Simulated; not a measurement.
# Sb, A7 rhombohedral: geometry optimisation

Method: DFT, PBE, plane waves (420 eV) with PAW, scalar-relativistic.

k-point mesh 9×9×9, Fermi-Dirac smearing 0.1 eV, no spin polarisation. Cell and atoms relax.

Starting structure:

```yaml
crystal:
  lattice:
    - [2.1540983456, 1.2436692597, 3.7580152782]
    - [-2.1540983456, 1.2436692597, 3.7580152782]
    - [0.0, -2.4873385193, 3.7580152782]
  atoms:
    - { symbol: Sb, position: [0.233, 0.233, 0.233] }
    - { symbol: Sb, position: [0.767, 0.767, 0.767] }
hamiltonian:
  xc: pbe
  pseudopotentials:
    kind: paw
    paw:
      Sb: "pseudopotentials/Sb.paw"
basis:
  ecutwfc: 420
  fft_grid_basis: typed
kpoints:
  mp_grid: { grid: [9, 9, 9], shift: [0, 0, 0] }
magnetization:
  spin_polarized: false
scf:
  occupations: { method: fermi_dirac, width: 0.1 }
relax:
  max_steps: 60
  f_tol: 0.01
  cell: {}
```

Question: The pressure at the start is 2.9 GPa. By how much does the volume change?

Answer: From 30.20 to 31.86 Å³ per atom, 5.5 %. The final cell has a = 4.376 Å, c = 11.529 Å (c/a = 2.635).

Question: How much energy does the relaxation gain?

Answer: 13.6 meV per atom.

Path of the relaxation (the plane waves are chosen anew near the end, which can shift the energy a little):

| step | E − E(final) (meV/atom) | V (Å³/atom) | P (GPa) | max force (eV/Å) |
| --- | --- | --- | --- | --- |
| 0 | 13.63 | 30.203 | 2.87 | 0.250 |
| 1 | 10.18 | 32.709 | -1.85 | 0.320 |
| 2 | 0.72 | 31.752 | -0.12 | 0.051 |
| 3 | 0.44 | 31.700 | 0.08 | 0.019 |
| 4 | 0.30 | 31.864 | 0.01 | 0.000 |
| 5 | 0.00 | 31.864 | 0.01 | 0.000 |

The PBE relaxation behind this (2 atoms in its input) took 43 s of wall time on one thread (processor not recorded). The program was a development build.
